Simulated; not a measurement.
**LuBi: convergence with cutoff**

Input of the first run (cutoff 80 eV); the others differ in this setting and in those tied to it:

input.yaml

```yaml
crystal:
  lattice:
    - [0.0, 3.1019669897, 3.1019669897]
    - [3.1019669897, 0.0, 3.1019669897]
    - [3.1019669897, 3.1019669897, 0.0]
  atoms:
    - { symbol: Bi, position: [-0.029831, 0.00891, 0.013931] }
    - { symbol: Lu, position: [0.493768, 0.500888, 0.49417] }
kpoints:
  mp_grid: { grid: [5, 5, 5] }
scf:
  occupations: { method: fermi_dirac, width: 0.05 }
hamiltonian:
  xc: pbe
  pseudopotentials: { kind: all_electron, lapw: { basis_error: 0.001 } }
output:
  forces: true
  stress: true
  eigenvalues: true
basis:
  ecutwfc: 80
```

Potentials or basis: all-electron LAPW, scalar-relativistic.

Launch:

```sh
$ dft run input.yaml --threads 1 --pin off --max-ram 3072MiB --backend cpu --events-out ev --progress --plain --runs-dir out
```

The cell isn't the ideal one: atoms moved at random, drawn with an rms of 0.15 Å.

The cell comes from a database or a generator and needn't be the stable form of this composition.

Hardware: 1 thread of Arm Neoverse V1, with other jobs on the host.

Q: The values tried are 80 eV, 110 eV, 140 eV, 180 eV, 230 eV, 290 eV, 360 eV, 450 eV, 560 eV, loosest first. From which on does the largest force stay within 0.005 eV/Å of the tightest run that finished?

A: From 110 eV on.

| cutoff | energy less the tightest run, at zero smearing (meV/atom) | pressure (GPa) | largest force (eV/Å) | SCF cycles | CPU time (s) | peak memory (GiB) |
| --- | --- | --- | --- | --- | --- | --- |
| 80 eV | 268.33 | 4.02 | 0.424 | 13 | 36 | 0.33 |
| 110 eV | 56.84 | 1.74 | 0.430 | 13 | 45 | 0.34 |
| 140 eV | 13.96 | 1.30 | 0.433 | 13 | 50 | 0.36 |
| 180 eV | 2.30 | 1.18 | 0.433 | 13 | 56 | 0.39 |
| 230 eV | 0.26 | 1.16 | 0.433 | 13 | 75 | 0.42 |
| 290 eV | 0.02 | 1.16 | 0.433 | 13 | 94 | 0.48 |
| 360 eV | 0.00 | 1.16 | 0.433 | 13 | 140 | 0.6 |
| 450 eV | 0.00 | 1.16 | 0.433 | 13 | 230 | 0.79 |
| 560 eV | 0.00 | 1.16 | 0.433 | 13 | 340 | 1 |

Against the tightest run, the energy stays within 1 meV/atom from 230 eV on; the pressure stays within 0.1 GPa from 180 eV on. The tightest run that finished is the yardstick and may itself not be fully converged.

Caveat, for the tightest run too: the k mesh is thin for a metal, which can move the energy by tens of meV per atom; spin-orbit coupling is left out, which moves the levels of the heavy elements.
